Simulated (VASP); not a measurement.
# FeBiO3 (R3c) in VASP: relaxation of cell and atoms with RPBE

Aim: the relaxation of cell and atoms of FeBiO3 with RPBE.

Everything below comes from runs of VASP 6.6.1. Logs are shortened: lines on timing, memory, paths and dates and some standing lists are left out, and cuts for length are marked.

## (1) The cell of the first run

The structure is trigonal, space group R3c (No. 161). Conventional cell: a = 5.580 Å, b = 5.580 Å, c = 13.872 Å, α = 90.00°, β = 90.00°, γ = 120.00°. Fe (site symmetry 3) has 6 O at 1.95 to 2.11 Å within 2.6 Å. Bi (site symmetry 3) has 12 O at 2.27 to 3.45 Å and 7 Fe at 3.06 to 3.58 Å within 3.6 Å. Within 2.6 Å of O (site symmetry 1) lie 2 Fe at 1.95 to 2.11 Å and 2 Bi at 2.27 to 2.53 Å.

## (2) Relaxation of cell and atoms, RPBE, collinear spin, ferromagnetic start

Input file INCAR:

```
SYSTEM = FeBiO3
PREC = Accurate ; ENCUT = 600
EDIFF = 1E-6 ; ISMEAR = -1
SIGMA = 0.05 ; LREAL = .False.
LASPH = .True. ; NELM = 150
ALGO = Normal ; ISIF = 3
LWAVE = .False. ; LCHARG = .False.
ISPIN = 2 ; MAGMOM = 3 3 0 0 0 0 0 0 0 0
LORBIT = 11 ; LMAXMIX = 4
GGA = RP ; IBRION = 2
NSW = 80 ; EDIFFG = -0.01
KPAR = 4
```

Input file KPOINTS:

```
regular mesh
0
Gamma
  6 6 6
  0 0 0
```

Input file POSCAR:

```
FeBiO3
1.0
    2.7898650000      1.6107293088      4.6240266667
   -2.7898650000      1.6107293088      4.6240266667
    0.0000000000     -3.2214586175      4.6240266667
Fe Bi O
2 2 6
Direct
    0.2208000000      0.2208000000      0.2208000000
    0.7208000000      0.7208000000      0.7208000000
    0.0000000000      0.0000000000      0.0000000000
    0.5000000000      0.5000000000      0.5000000000
    0.3977000000      0.5231000000      0.9343000000
    0.9343000000      0.3977000000      0.5231000000
    0.5231000000      0.9343000000      0.3977000000
    0.4343000000      0.0231000000      0.8977000000
    0.0231000000      0.8977000000      0.4343000000
    0.8977000000      0.4343000000      0.0231000000
```

Potentials or basis: VASP PAW PBE potentials, release 64 (Fe, Bi_d, O).

On the command line:

```
$ cat potpaw_PBE.64/Fe/POTCAR potpaw_PBE.64/Bi_d/POTCAR potpaw_PBE.64/O/POTCAR > POTCAR
$ mpirun -np 4 vasp_std > vasp.out
```

OUTCAR:

```text
SYSTEM = FeBiO3
   PREC = Accurate
   ENCUT = 600
   EDIFF = 1E-6
   ISMEAR = -1
   LREAL = .False.
   LASPH = .True.
   NELM = 150
   ISIF = 3
   ISPIN = 2
   LORBIT = 11
   GGA = RP
   IBRION = 2
   NSW = 80
   EDIFFG = -0.01

 ion  position               nearest neighbor table
   1  0.221  0.221  0.221-   7 1.95   6 1.95   5 1.95  10 2.11   8 2.11   9 2.11   3 3.06   4 3.31
                             4 3.31   4 3.31
   2  0.721  0.721  0.721-   8 1.95  10 1.95   9 1.95   6 2.11   7 2.11   5 2.11   4 3.06   3 3.31
                             3 3.31   3 3.31
   3  0.000  0.000  0.000-   9 2.27  10 2.27   8 2.27   5 2.53   6 2.53   7 2.53   1 3.06   2 3.31
                             2 3.31   2 3.31
   4  0.500  0.500  0.500-   5 2.27   6 2.27   7 2.27   9 2.53  10 2.53   8 2.53   2 3.06   1 3.31
                             1 3.31   1 3.31
   5  0.398  0.523  0.934-   1 1.95   2 2.11   4 2.27   3 2.53
   6  0.934  0.398  0.523-   1 1.95   2 2.11   4 2.27   3 2.53
   7  0.523  0.934  0.398-   1 1.95   2 2.11   4 2.27   3 2.53
   8  0.434  0.023  0.898-   2 1.95   1 2.11   3 2.27   4 2.53
   9  0.023  0.898  0.434-   2 1.95   1 2.11   3 2.27   4 2.53
  10  0.898  0.434  0.023-   2 1.95   1 2.11   3 2.27   4 2.53

  LATTYP: Found a trigonal (rhomboedric) cell.
 ALAT       =     5.6355495064
 COS(alpha) =     0.5098558380

  Lattice vectors:

 A1 = (   2.7898650000,   1.6107293088,   4.6240266667)
 A2 = (  -2.7898650000,   1.6107293088,   4.6240266667)
 A3 = (   0.0000000000,  -3.2214586175,   4.6240266667)

Analysis of symmetry for initial positions (statically):
=====================================================================
 Subroutine PRICEL returns:
 Original cell was already a primitive cell.

 Routine SETGRP: Setting up the symmetry group for a
 trigonal (rhombohedral) supercell.

 Subroutine GETGRP returns: Found  6 space group operations
 (whereof  3 operations were pure point group operations)
 out of a pool of 12 trial point group operations.

The static configuration has the point symmetry C_3 .
 The point group associated with its full space group is C_3v.

Analysis of symmetry for dynamics (positions and initial velocities):
=====================================================================
 Subroutine PRICEL returns:
 Original cell was already a primitive cell.

 Routine SETGRP: Setting up the symmetry group for a
 trigonal (rhombohedral) supercell.

 Subroutine GETGRP returns: Found  6 space group operations
 (whereof  3 operations were pure point group operations)
 out of a pool of 12 trial point group operations.

[... 174 lines left out ...]

 Free energy of the ion-electron system (eV)
  ---------------------------------------------------
  ext. energy  EPLUGINS =         0.00000000
  ---------------------------------------------------
  free energy    TOTEN  =       -61.46518525 eV

  energy without entropy =      -61.41124450  energy(sigma->0) =      -61.43821488

------------------------ aborting loop because EDIFF is reached ----------------------------------------

  FORCE on cell =-STRESS in cart. coord.  units (eV):
  Direction    XX          YY          ZZ          XY          YZ          ZX
  --------------------------------------------------------------------------------------
  -------------------------------------------------------------------------------------
  Total        6.3779008      6.3779008      7.0636820      0.0000000      0.0000000      0.0000000
  in kB       81.9617103     81.9617103     90.7746101      0.0000000      0.0000000      0.0000000
  external PRESSURE =      84.8993436 kB  Pullay stress =       0.0000000 kB
[... 113 lines left out ...]
  FREE ENERGIE OF THE ION-ELECTRON SYSTEM (eV)
  ---------------------------------------------------
  free  energy   TOTEN  =       -61.6485448783 eV

  energy  without entropy=      -61.5983733815  energy(sigma->0) =      -61.62345913

[... ionic steps 4 to 22 ...]

--------------------------------------- Ionic step       23  -------------------------------------------

 number of electron      82.0000004 magnetization       9.9896186

------------------------ aborting loop because EDIFF is reached ----------------------------------------
[... 83 lines left out ...]
--------------------------------------- Ionic step       25  -------------------------------------------

 number of electron      82.0000004 magnetization       9.9894811

 Free energy of the ion-electron system (eV)
  ---------------------------------------------------
  ext. energy  EPLUGINS =         0.00000000
  ---------------------------------------------------
  free energy    TOTEN  =       -61.81230052 eV

  energy without entropy =      -61.80938431  energy(sigma->0) =      -61.81084241

 E-fermi :   5.3720     XC(G=0): -10.4699

 val. band max:        5.2288978535   @ k =   0.0000   0.0000   0.0000
 cond. band min:       5.5478180339   @ k =   0.5000   0.0000  -0.0000
 fundamental gap:      0.3189201804
 Fermi energy:         5.3720308709

 spin component 1

 k-point     1 :       0.0000    0.0000    0.0000
  band No.  band energies     occupation
      1     -17.6951      1.00000
      2     -17.6951      1.00000
      3     -17.6017      1.00000
      4     -17.6017      1.00000
      5     -17.5834      1.00000
      6     -17.5834      1.00000
[... 1309 lines left out ...]
     51      10.2471      0.00000
     52      10.3427      0.00000

 [... further k-points ...]

 spin component 2

 k-point     1 :       0.0000    0.0000    0.0000
  band No.  band energies     occupation
      1     -17.6733      1.00000
      2     -17.6733      1.00000
      3     -17.5885      1.00000
      4     -17.5885      1.00000
      5     -17.5752      1.00000
      6     -17.5752      1.00000
[... 1348 lines left out ...]
  FREE ENERGIE OF THE ION-ELECTRON SYSTEM (eV)
  ---------------------------------------------------
  free  energy   TOTEN  =       -61.8123005224 eV

  energy  without entropy=      -61.8093843061  energy(sigma->0) =      -61.81084241

 reached required accuracy - stopping structural energy minimisation

 total charge

# of ion       s       p       d       tot
------------------------------------------
    1        0.349   0.452   5.852   6.653
    2        0.349   0.452   5.852   6.653
    3        1.647   0.847  10.017  12.511
    4        1.647   0.847  10.017  12.511
    5        1.575   3.397   0.000   4.973
    6        1.575   3.397   0.000   4.973
    7        1.575   3.397   0.000   4.973
    8        1.575   3.397   0.000   4.973
    9        1.575   3.397   0.000   4.973
   10        1.575   3.397   0.000   4.973
--------------------------------------------------
tot         13.443  22.982  31.737  68.162

 magnetization (x)

# of ion       s       p       d       tot
------------------------------------------
    1        0.024   0.049   3.900   3.972
    2        0.024   0.049   3.900   3.972
    3        0.010   0.018   0.003   0.031
    4        0.010   0.018   0.003   0.031
    5        0.012   0.240   0.000   0.252
    6        0.012   0.240   0.000   0.252
    7        0.012   0.240   0.000   0.252
    8        0.012   0.240   0.000   0.252
    9        0.012   0.240   0.000   0.252
   10        0.012   0.240   0.000   0.252
--------------------------------------------------
tot          0.140   1.572   7.804   9.517
```

OSZICAR:

```text
N       E                     dE             d eps       ncg     rms          rms(c)
DAV:   1     0.119934729277E+04    0.11993E+04   -0.42479E+04  6664   0.216E+03
DAV:   2     0.156880350492E+03   -0.10425E+04   -0.98082E+03  6900   0.594E+02
DAV:   3    -0.589552014351E+02   -0.21584E+03   -0.20053E+03  7844   0.261E+02
DAV:   4    -0.775889056358E+02   -0.18634E+02   -0.18158E+02  7808   0.776E+01
[... 279 lines left out ...]
DAV:   3    -0.618123131348E+02    0.49068E-05   -0.21715E-04  9388   0.164E-01    0.727E-02
DAV:   4    -0.618123003328E+02    0.12802E-04   -0.46970E-05  8572   0.106E-01    0.302E-02
DAV:   5    -0.618122987918E+02    0.15411E-05   -0.16894E-05  9888   0.507E-02    0.128E-02
DAV:   6    -0.618123000169E+02   -0.12251E-05   -0.23795E-06  5004   0.132E-02    0.438E-03
DAV:   7    -0.618123005224E+02   -0.50548E-06   -0.84466E-07  3376   0.150E-02
  25 F= -.61812301E+02 E0= -.61810842E+02  d E =-.171315E-03  mag=     9.9895
```

CONTCAR:

```text
FeBiO3
   1.00000000000000
     2.8589136530141901    1.6505945672088629    4.9058583176226875
    -2.8589136530141901    1.6505945672088629    4.9058583176226875
    -0.0000000000000000   -3.3011891343090287    4.9058583176205124
  Fe              Bi              O
     2     2     6
Direct
     0.2271098202210639    0.2271098202210639    0.2271098202210645
     0.7271098202210643    0.7271098202210643    0.7271098202210649
     0.0066000079020524    0.0066000079020524    0.0066000079020530
     0.5066000079020525    0.5066000079020525    0.5066000079020532
     0.3737732467897643    0.5348175301791366    0.9335993949079799
     0.9335993949079803    0.3737732467897648    0.5348175301791364
     0.5348175301791360    0.9335993949079796    0.3737732467897634
     0.4335993949079796    0.0348175301791359    0.8737732467897633
     0.0348175301791364    0.8737732467897642    0.4335993949079799
     0.8737732467897649    0.4335993949079804    0.0348175301791361

  0.00000000E+00  0.00000000E+00  0.00000000E+00
  0.00000000E+00  0.00000000E+00  0.00000000E+00
  0.00000000E+00  0.00000000E+00  0.00000000E+00
  0.00000000E+00  0.00000000E+00  0.00000000E+00
  0.00000000E+00  0.00000000E+00  0.00000000E+00
  0.00000000E+00  0.00000000E+00  0.00000000E+00
  0.00000000E+00  0.00000000E+00  0.00000000E+00
  0.00000000E+00  0.00000000E+00  0.00000000E+00
  0.00000000E+00  0.00000000E+00  0.00000000E+00
  0.00000000E+00  0.00000000E+00  0.00000000E+00
```

Wall time 46 min (4 MPI ranks of Intel Xeon Platinum 8559C (Emerald Rapids), shared host); peak memory 0.69 GiB.

What came out:

```yaml
Free_energy: -61.8123 eV
Relaxed_volume: 13.89 Å³/atom
Relaxed_cell: a = 5.913 Å, b = 5.913 Å, c = 5.913 Å, α = 57.83°, β = 57.83°, γ = 57.83°
Space_group_after_relaxing_to_0.1_Å: R3c (No. 161)
Energy_gained_by_relaxing: 34.7 meV/atom
Ionic_steps: 25
Pressure_after_relaxing: 0.0 GPa
Largest_force_after_relaxing: 0.009 eV/Å
Band_gap_on_the_k_mesh: 0.32 eV (least direct gap 0.50 eV)
Net_moment: 9.99 μB per cell
Site_moments: Fe +3.97; Bi +0.03; O +0.25 μB
Valence_electrons_inside_the_program's_atomic_spheres: Fe 6.65; Bi 12.51; O 4.97
```

Forces on the atoms (eV/Å):
```
Fe   0.000  0.000 -0.009
Fe   0.000  0.000 -0.009
Bi   0.000  0.000 -0.007
Bi   0.000  0.000 -0.007
O    0.000  0.008  0.005
O   -0.007 -0.004  0.005
O    0.007 -0.004  0.005
O   -0.007 -0.004  0.005
O    0.000  0.008  0.005
O    0.007 -0.004  0.005
```

Stress tensor (GPa, compression positive):
```
-0.04  0.00  0.00
 0.00 -0.04  0.00
 0.00  0.00  0.10
```

The path:
```
step  energy change (eV)  largest force (eV/Å)  pressure (GPa)  volume (Å³)
   1              0.0000                0.4783            8.49       124.67
   2             -0.0722                0.7905           -5.27       136.98
   3             -0.1834                0.2956            0.04       131.33
   4             -0.1833                0.2821            0.16       131.19
   5             -0.2001                0.2159            0.19       131.65
   6             -0.2321                0.2101            0.35       133.01
   7             -0.2175                0.6705            0.68       135.76
   8             -0.2385                0.3858            0.50       134.00
   9             -0.2558                0.4503            0.22       135.05
  10             -0.2891                0.4528           -0.86       137.59
  11             -0.2803                0.3209           -2.92       142.71
  12             -0.2992                0.3981           -1.74       139.60
  13             -0.3092                0.3455           -1.46       139.73
  14             -0.3229                0.2205           -0.71       140.02
  15             -0.3129                0.0994            0.84       140.59
  16             -0.3254                0.1376           -0.26       140.19
  17             -0.3295                0.1351           -0.19       140.03
  18             -0.3383                0.1279            0.04       139.55
  19             -0.3390                0.2277            0.57       138.57
  20             -0.3416                0.1601            0.33       139.03
  21             -0.3444                0.0986           -0.10       139.29
  22             -0.3452                0.0707           -0.54       139.58
  23             -0.3469                0.0137           -0.20       139.13
  24             -0.3469                0.0161           -0.12       139.01
  25             -0.3471                0.0093            0.01       138.90
```

Final structure:
```xyz
10
Lattice="2.8589 1.6506 4.9059 -2.8589 1.6506 4.9059 0.0000 -3.3012 4.9059" Properties=species:S:1:pos:R:3 pbc="T T T"
Fe    0.0000    0.0000    3.3425
Fe    0.0000    0.0000   10.7013
Bi    0.0000    0.0000    0.0971
Bi    0.0000    0.0000    7.4559
O    -0.4604   -1.5823    9.0375
O     1.6005    0.3924    9.0375
O    -1.1401    1.1899    9.0375
O     1.1401   -2.1113    6.5846
O    -2.3985    0.0683    6.5846
O     1.2584    2.0430    6.5846
```

Caveat: the PAW data sets were made with another functional, which shifts forces and pressure a little; spin-orbit coupling is left out, which moves the levels of the heavy elements; the run started ferromagnetic, and an antiferromagnetic order may lie lower in energy. RPBE and its kin give volumes clearly too large for solids.
